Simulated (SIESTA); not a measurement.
# GeSe (Fm-3m) in SIESTA: further runs, part 2 of 2

SIESTA 5.4.2. Earlier steps stand in the parts before.

## 3. Wannier functions, LDA

GeSe.fdf reads:

```
SystemName                      GeSe
SystemLabel                     GeSe
NumberOfSpecies                 2
NumberOfAtoms                   2
%block ChemicalSpeciesLabel
  1  34 Se
  2  32 Ge
%endblock ChemicalSpeciesLabel

LatticeConstant                 1.0 Ang
%block LatticeVectors
     0.0000000000     2.8084536552     2.8084536552
     2.8084536552     0.0000000000     2.8084536552
     2.8084536552     2.8084536552     0.0000000000
%endblock LatticeVectors
AtomicCoordinatesFormat         Fractional
%block AtomicCoordinatesAndAtomicSpecies
     0.5000000000     0.5000000000     0.5000000000  1  Se
     0.0000000000     0.0000000000     0.0000000000  2  Ge
%endblock AtomicCoordinatesAndAtomicSpecies

%block kgrid.MonkhorstPack
    6   0   0  0.0
    0   6   0  0.0
    0   0   6  0.0
%endblock kgrid.MonkhorstPack
XC.Functional                   LDA
XC.Authors                      PW92
PAO.BasisSize                   SZP
PAO.EnergyShift                 0.003 Ry
Mesh.Cutoff                     800 Ry
OccupationFunction              FD
ElectronicTemperature           0.05 eV
MaxSCFIterations                120
SCF.MustConverge                false
SCF.Mixer.Method                Pulay
SCF.Mixer.Weight                0.25
SCF.Mixer.History               8
SCF.DM.Tolerance                5.0e-05
SCF.H.Tolerance                 1.0e-03 eV
WriteForces                     true
Charge.Mulliken                 end
Siesta2Wannier90.WriteMmn       true
Siesta2Wannier90.WriteAmn       true
Siesta2Wannier90.WriteEig       true
Siesta2Wannier90.NumberOfBands  15
```

Changes to GeSe.win since step 2:

```diff
@@ -23,4 +23,2 @@
 begin projections
-Ge:d
-Ge:s
 Se:d
@@ -28,2 +26,4 @@
 Se:p
+Ge:d
+Ge:s
 end projections
```

Potentials or basis: PseudoDojo 0.4 standard (LDA files), SZP (energy shift 0.003 Ry).

On the command line:

```sh
$ wannier90.x -pp GeSe
$ siesta GeSe.fdf > GeSe.out 2>&1
$ wannier90.x GeSe
```

GeSe.out:

```text
Version         : 5.4.2

[... 6 lines left out ...]
 NOTE: Please see the manual for full details and compatibility measures.

reinit: Reading from file GeSe.fdf

reinit: -----------------------------------------------------------------------
reinit: System Name: GeSe
reinit: -----------------------------------------------------------------------
reinit: System Label: GeSe
reinit: -----------------------------------------------------------------------

initatom: Reading input for the pseudopotentials and atomic orbitals ----------
Species number:   1 Atomic number:   34 Label: Se
Species number:   2 Atomic number:   32 Label: Ge

Ground state valence configuration (from tables):   4s02  4p04  4d00  4f00
Ground state valence configuration (from tables):   4s02  4p02  4d00  4f00

---- Processing specs for species: Se
Reading pseudopotential information in PSML from:
  Se.psml
PSML file version: 1.1
Using libxc ids:    1  12
LDA--PW92 XC_LDA_X--XC_LDA_C_PW pw
Semicore shell(s) with 10 electrons included in the valence for Se

[... 681 lines left out ...]
number_bands_wannier: before excluding bands             =    15    0

Number of bands for wannierization after excluding bands:   15    0
Bands to be wannierized:
    1    2    3    4    5    6    7    8    9   10   11   12   13   14   15

switch_local_projection: Populating the relevant matrices for
switch_local_projection: the post-processing interface with Wannier 90

compute_pw_matrix: Computing the matrix elements of a plane wave

mmn: Overlap matrices between periodic part of wavefunctions
mmn: written in GeSe.mmn file
Registered Wannier projectors for manifold 1:
    67 trial_orbital: center =    5.307   5.307   5.307 Bohr
 zaxis  =    0.000   0.000   1.000
 xaxis  =    1.000   0.000   0.000
 yaxis  =    0.000   1.000   0.000
 zovera =    1.890 Bohr**-1
 r      =     1
 mr     =     1
 l      =     2
 rcut   =    3.669 Bohr
 lmax   =     2
 basis? =     F
 orbital=     0
 gindex =     0
    68 trial_orbital: center =    5.307   5.307   5.307 Bohr
 zaxis  =    0.000   0.000   1.000
 xaxis  =    1.000   0.000   0.000
 yaxis  =    0.000   1.000   0.000
[... 164 lines left out ...]
 gindex =     0
    81 trial_orbital: center =    0.000   0.000   0.000 Bohr
 zaxis  =    0.000   0.000   1.000
 xaxis  =    1.000   0.000   0.000
 yaxis  =    0.000   1.000   0.000
 zovera =    1.890 Bohr**-1
 r      =     1
 mr     =     1
 l      =     0
 rcut   =    3.669 Bohr
 lmax   =     0
 basis? =     F
 orbital=     0
 gindex =     0

amn: Overlap matrices between trial projection functions and wavefunctions
amn: written in GeSe.amn file

eig: Eigenvalues of the Hamiltonian
eig: written in GeSe.eigW file

siesta2wannier90: All the information dumped in the corresponding files
siesta2wannier90: End of the interface between Siesta and Wannier90

Job completed
```

GeSe.wout:

```text
---
                                    SYSTEM
                                    ------

                              Lattice Vectors (Ang)
                    a_1     0.000000   2.808454   2.808454
                    a_2     2.808454   0.000000   2.808454
                    a_3     2.808454   2.808454   0.000000
[... 276 lines left out ...]
  WF centre and spread   15  (  0.001558,  0.001558,  0.001605 )     2.70627188
  Sum of centres and spreads ( 25.281642, 25.281643, 25.282196 )    15.45969344

         Spreads (Ang^2)       Omega I      =    12.893179736
        ================       Omega D      =     0.002191887
                               Omega OD     =     2.564321814
    Final Spread (Ang^2)       Omega Total  =    15.459693438
 ------------------------------------------------------------------------------

 Writing checkpoint file GeSe.chk... done
```

What came out:

```
Free energy            : -5724.9530 eV
Pressure               : 1.7 GPa
Band gap on the k mesh : 0.10 eV, direct
Total Wannier spread   : 15.46 Å² over 15 functions
```

Wannier centres (Å) and spreads (Å²):
| function | x | y | z | spread |
| --- | --- | --- | --- | --- |
| 1 | 2.816 | 2.816 | 2.770 | 0.310 |
| 2 | 2.807 | 2.806 | 2.821 | 0.250 |
| 3 | 2.806 | 2.807 | 2.821 | 0.250 |
| 4 | 2.787 | 2.787 | 2.810 | 0.303 |
| 5 | 2.819 | 2.819 | 2.809 | 0.259 |
| 6 | 2.730 | 2.730 | 3.344 | 2.595 |
| 7 | 2.445 | 2.445 | 2.460 | 2.218 |
| 8 | 3.348 | 2.723 | 2.723 | 2.575 |
| 9 | 2.723 | 3.348 | 2.723 | 2.575 |
| 10 | 0.000 | 0.000 | 0.000 | 0.292 |
| 11 | 0.000 | 0.000 | 0.000 | 0.279 |
| 12 | 0.000 | 0.000 | 0.000 | 0.279 |
| 13 | 0.000 | 0.000 | 0.000 | 0.292 |
| 14 | 0.000 | 0.000 | 0.000 | 0.279 |
| 15 | 0.002 | 0.002 | 0.002 | 2.706 |

Caveat: the basis of atomic orbitals isn't converged, which shifts pressures, moduli and gaps.
